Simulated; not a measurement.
## ZnGaNO: where the heat goes in a short trajectory

Computed with DFT PBE, scalar-relativistic, plane waves, PAW. Settings: plane waves to 420 eV, k-mesh 2×2×2 (shifted by 0.5, 0.5, 0.5 steps), Fermi–Dirac smearing 0.039 eV. The mesh is coarse. No spin polarisation.

16 atoms start on the lattice sites below (V = 197.1 Å³, 1.01 times the source cell's; static pressure -1.79 GPa, largest force component 0.09 eV/Å) with velocities drawn for 450 K; constant energy, fixed cell, 58 steps of 4 fs.

```yaml
crystal:
  lattice:
    - [3.28085, 0.00000, 5.32229]
    - [3.28085, 0.00000, -5.32229]
    - [-3.28085, 5.64242, 0.00000]
  atoms:
    - { symbol: Zn, position: [0.58419, 0.09423, 0.17842] }
    - { symbol: Zn, position: [0.08419, 0.59423, 0.17842] }
    - { symbol: Zn, position: [0.15577, 0.16581, 0.82158] }
    - { symbol: Zn, position: [0.65577, 0.66581, 0.82158] }
    - { symbol: Ga, position: [0.17771, 0.17019, 0.34790] }
    - { symbol: Ga, position: [0.67771, 0.67019, 0.34790] }
    - { symbol: Ga, position: [0.57981, 0.07229, 0.65210] }
    - { symbol: Ga, position: [0.07981, 0.57229, 0.65210] }
    - { symbol: N, position: [0.35298, 0.98643, 0.33941] }
    - { symbol: N, position: [0.85298, 0.48643, 0.33941] }
    - { symbol: N, position: [0.76357, 0.89702, 0.66059] }
    - { symbol: N, position: [0.26357, 0.39702, 0.66059] }
    - { symbol: O, position: [0.78420, 0.89423, 0.17843] }
    - { symbol: O, position: [0.28420, 0.39423, 0.17843] }
    - { symbol: O, position: [0.85577, 0.46580, 0.82157] }
    - { symbol: O, position: [0.35577, 0.96580, 0.82157] }
```

| t (fs) | T (K) | kinetic energy (meV/atom) | potential energy over the first frame (meV/atom) | P with the kinetic part (GPa) |
| --- | --- | --- | --- | --- |
| 0.0 | 450 | 54.5 | 0.0 | -1.29 |
| 16.0 | 220 | 26.7 | 28.5 | -0.26 |
| 32.0 | 225 | 27.3 | 27.6 | -0.71 |
| 48.0 | 191 | 23.1 | 31.8 | -0.95 |
| 64.0 | 116 | 14.1 | 41.0 | -0.49 |
| 80.0 | 184 | 22.3 | 32.5 | -0.82 |
| 96.0 | 198 | 24.0 | 30.9 | -1.31 |
| 112.0 | 222 | 26.9 | 28.1 | -1.14 |
| 128.0 | 284 | 34.4 | 20.5 | -0.77 |
| 144.0 | 299 | 36.3 | 18.6 | -0.99 |
| 160.0 | 256 | 31.1 | 23.9 | -1.16 |
| 176.0 | 231 | 28.0 | 26.9 | -0.91 |
| 192.0 | 198 | 24.0 | 31.0 | -1.08 |
| 208.0 | 166 | 20.1 | 34.9 | -1.81 |
| 224.0 | 200 | 24.2 | 30.7 | -1.78 |

T counts 3N − 3 degrees of freedom. Means over every step of the second half, not only the rows shown: T = 235 K, kinetic energy 28.5 meV/atom, potential energy 26.5 meV/atom, P = -1.21 GPa.

Q: Does the potential energy follow equipartition for harmonic vibrations?

A: In a harmonic crystal each vibration holds as much potential as kinetic energy on average, here 28.5 meV/atom. The run has 26.5, a ratio of 0.93. That is near one, as for a crystal vibrating about its sites. At constant energy a start from the lattice sites hands about half of the kinetic energy to the potential, so T should settle near 225 K. The time step adds a little: a Verlet scheme lowers a mode's mean kinetic energy against its potential energy by the factor 1 − (ωΔt)²/4. So short a run gives a rough mean.

Q: Split the rise of pressure into the kinetic part and the rest. Can a thermal Grüneisen parameter be estimated?

A: The program counts the kinetic part as N k_B T/V = 0.26 GPa. The pressure lies 0.58 GPa over the static one in all, so the forces add 0.32 GPa. For a harmonic mode with ω ∝ V^(−γ) and an amplitude that scales with the cell, the forces add (2γ − 2/3)U/V, which needs no equipartition; when U equals the kinetic energy K, this and the kinetic part 2K/(3V) sum to the Mie–Grüneisen γE_th/V. With U = N × 26.5 meV, γ = 1/3 + V ΔP_forces/(2U) = 0.79, for harmonic vibrations a mean over the modes weighted by their potential energy, for uniform scaling of the cell (in a layered or otherwise anisotropic crystal this differs from γ under hydrostatic pressure). Most solids fall between 1 and 3, and tetrahedral, framework and layered ones often lower; anharmonic motion and pressure swings in a cell of 16 atoms make this value uncertain by tenths or more. The mean pressure differs by 0.5 GPa between the two halves of this window, worth 0.7 in γ, so slow motion isn't averaged out and the value is a rough guess.

Wall times with 16 atoms in the input: PBE single point, 4 s; PBE dynamics run, 3 min. They ran on 4 threads (processor not recorded). Launch command: `dft run input.yaml --threads 4 --pin off --max-ram 5120MiB --backend cpu --events-out ev --progress --plain --runs-dir out`. The times give a sense of scale, and aren't a controlled comparison. The program was a development build.
